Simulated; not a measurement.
The system is TiRh.

```
Rh Ti
1.0
     3.11520    0.00000    0.00000
     0.00000    3.11520    0.00000
     0.00000    0.00000    3.11520
Rh Ti
1 1
Direct
  0.00000 0.00000 0.00000
  0.50000 0.50000 0.50000
```

The cell comes from a database or a generator and needn't be the stable form of this composition.

Base run:

| Item | Value |
| --- | --- |
| Program | unnamed code |
| Functional | r2SCAN |
| Potentials or basis | built-in PAW |
| Cutoff | 500 eV (not typed: the program's choice for these potentials) |
| k mesh | 9 × 9 × 9 |
| Occupations | fermi-dirac, width 0.05 eV |
| Spin | no spin polarisation |

Its results: band gap on the k mesh none (metal or under the smearing width); pressure -4.5 GPa.

Problem. The run is repeated on the same cell with these changes: functional from r2SCAN to BLYP; cutoff from 500 eV (not typed: the program's choice for these potentials) to 420 eV (not typed: the program's choice for these potentials). What comes out?

Solution. Band gap on the k mesh none (metal or under the smearing width); pressure 6.3 GPa.

Caveats: the PAW data sets come from PBE, with cores solved anew for the run's functional, which leaves a small shift of forces and pressure.

Wall time of the runs with 2 atoms in the input: BLYP band structure, 1.2 s; r2SCAN band structure, 2.8 s. They ran on 2 threads of Arm Neoverse V2. Launch command: `dft run input.yaml --threads 2 --pin off --max-ram 5632MiB --backend cpu --events-out ev --progress --plain --runs-dir out`. This isn't a like-for-like benchmark. The hosts were shared with other jobs. The program was a development build.
